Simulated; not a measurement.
MnAu (P4/mmm), the program, DFT, PBE+U, all-electron PAW with datasets made for the crystal, scalar-relativistic.

Command: `dft run input.yaml --threads 1 --pin off --max-ram 3072MiB --backend cpu --events-out ev --progress --plain --runs-dir out`

```yaml
crystal:
  lattice:
    - [3.188725, 0.0, 0.0]
    - [0.0, 3.188725, 0.0]
    - [0.0, 0.0, 3.309863]
  atoms:
    - { symbol: Mn, position: [0.5, 0.5, 0.5], spin: 4.0 }
    - { symbol: Au, position: [0.0, 0.0, 0.0] }
magnetization:
  spin_polarized: true
kpoints:
  mp_grid: { grid: [10, 10, 10] }
scf:
  occupations: { method: fermi_dirac, width: 0.03 }
hamiltonian:
  xc: pbe
  pseudopotentials: { kind: all_electron, datasets: crystal }
  hubbard: { sites: [{ species: Mn, l: d, u_eff: 2 }] }
output:
  forces: true
  stress: true
  eigenvalues: true
  hubbard: { sites: [{ species: Mn, l: d }, { species: Au, l: d }] }
```

Problem. How does this run end?

Solution. The input was rejected before any iteration.
```
Error: 2 input errors — fix all and re-run
  2. hamiltonian.pseudopotentials.datasets: crystal with hamiltonian.hubbard without hamiltonian.hubbard.projectors: augmentation-sphere — beside datasets made for the crystal a Hubbard term projects on shells inside the augmentation spheres: set hamiltonian.hubbard.projectors: augmentation-sphere, with a U that was fitted under it, at the same cutoff radius
```

Time and hardware: the run behind this (2 atoms in its input) lasted 0.8 s of wall time on one thread of Arm Neoverse V1, with a peak memory of 0.14 GiB. The host was shared with other jobs. The program was a development build.
